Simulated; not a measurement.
# Does relaxation matter for the field gradients of Mg2BO3F?

Start: a COD entry, atoms as given.

Space group Pnma (No. 62); a = 9.3300, b = 3.0980, c = 9.3900 Å.

```
site  Wyckoff  site symmetry       x       y       z
 Mg1       4c            .m.  0.1345  0.7500  0.9290
 Mg5       4c            .m.  0.4010  0.2500  0.8190
   B       4c            .m.  0.1740  0.7500  0.6300
 O13       4c            .m.  0.2590  0.7500  0.7520
 O17       4c            .m.  0.0290  0.7500  0.6420
 O21       4c            .m.  0.2390  0.7500  0.4980
   F       4c            .m.  0.9910  0.2500  0.8890
```

One atom of each set is listed.

Level of theory: DFT, PBE, plane waves and PAW, scalar-relativistic, 420 eV cutoff, Γ-centred 3×7×3 k-points, Fermi–Dirac smearing 0.02 eV.

The largest force at the start is 0.51 eV/Å. Relaxing the ions at fixed cell moves them by 0.021 Å at most (atom 6, Mg) and 0.012 Å rms. End positions:

Mg1 (0.1341, 0.7500, 0.9286)
Mg5 (0.3988, 0.2500, 0.8192)
B (0.1737, 0.7500, 0.6292)
O13 (0.2579, 0.7500, 0.7513)
O17 (0.0287, 0.7500, 0.6420)
O21 (0.2393, 0.7500, 0.4960)
F (0.9911, 0.2500, 0.8894)

```json
{"site": "Mg1", "moved (Å)": "0.005", "first shell before": "3 O at 2.03–2.05 Å, 3 F at 2.07–2.08 Å", "first shell after": "3 O at 2.03–2.05 Å, 3 F at 2.07–2.08 Å", "V_zz before (10²¹ V/m²)": "1.00", "η before": "0.47"}
{"site": "Mg5", "moved (Å)": "0.021", "first shell before": "5 O at 1.99–2.13 Å, 1 F at 2.13 Å", "first shell after": "5 O at 2.00–2.13 Å, 1 F at 2.14 Å", "V_zz before (10²¹ V/m²)": "1.60", "η before": "0.53"}
{"site": "B", "moved (Å)": "0.008", "first shell before": "3 O at 1.36–1.39 Å", "first shell after": "3 O at 1.36–1.39 Å", "V_zz before (10²¹ V/m²)": "2.78", "η before": "0.16"}
{"site": "O13", "moved (Å)": "0.012", "first shell before": "1 B at 1.39 Å, 3 Mg at 2.03–2.13 Å", "first shell after": "1 B at 1.39 Å, 3 Mg at 2.03–2.13 Å", "V_zz before (10²¹ V/m²)": "-5.77", "η before": "0.87"}
{"site": "O17", "moved (Å)": "0.002", "first shell before": "1 B at 1.36 Å, 2 Mg at 1.99 Å", "first shell after": "1 B at 1.36 Å, 2 Mg at 2.00 Å", "V_zz before (10²¹ V/m²)": "-7.48", "η before": "0.54"}
{"site": "O21", "moved (Å)": "0.019", "first shell before": "1 B at 1.38 Å, 3 Mg at 2.05–2.13 Å", "first shell after": "1 B at 1.39 Å, 3 Mg at 2.05–2.10 Å", "V_zz before (10²¹ V/m²)": "-5.80", "η before": "0.87"}
{"site": "F", "moved (Å)": "0.004", "first shell before": "4 Mg at 2.07–2.13 Å", "first shell after": "4 Mg at 2.07–2.14 Å", "V_zz before (10²¹ V/m²)": "0.41", "η before": "0.41"}
```

Q: What are V_zz and η after the relaxation?

A: 

| site | V_zz after | η after | change of V_zz |
| --- | --- | --- | --- |
| Mg1 | 1.01 | 0.38 | +0.01 |
| Mg5 | 1.50 | 0.46 | -0.10 |
| B | 2.77 | 0.17 | -0.01 |
| O13 | -5.82 | 0.85 | -0.05 |
| O17 | -7.57 | 0.54 | -0.09 |
| O21 | -5.82 | 0.94 | -0.02 |
| F | 0.43 | 0.16 | +0.02 |

The largest change of V_zz is on Mg5, from 1.60 to 1.50. The whole tensor moves most on O17, by 0.28 along its most changed direction. In per cent, |V_zz| changes by -7 to +1 on Mg, 0 on B, 0 to +1 on O (all sites that start above 0.5). Where |V_zz| stays above 0.1, η moves most on F, from 0.41 to 0.16.

Before: At this cell the principal stresses reach 6 GPa in size with PBE, which can matter for small gradients.
After: At this cell the principal stresses reach 5 GPa in size with PBE, which can matter for small gradients.

Cost: of two timed runs behind this (inputs of 28 atoms), the shorter needed 41 s of wall time and the longer 1.8 min, on one thread of Intel Xeon Platinum 8259CL (Skylake/Cascade Lake). Launch command: `dft run input.yaml --threads 1 --pin off --max-ram 3072MiB --backend cpu --events-out ev --progress --plain --runs-dir out`. The hosts were shared, and the program was a development build.
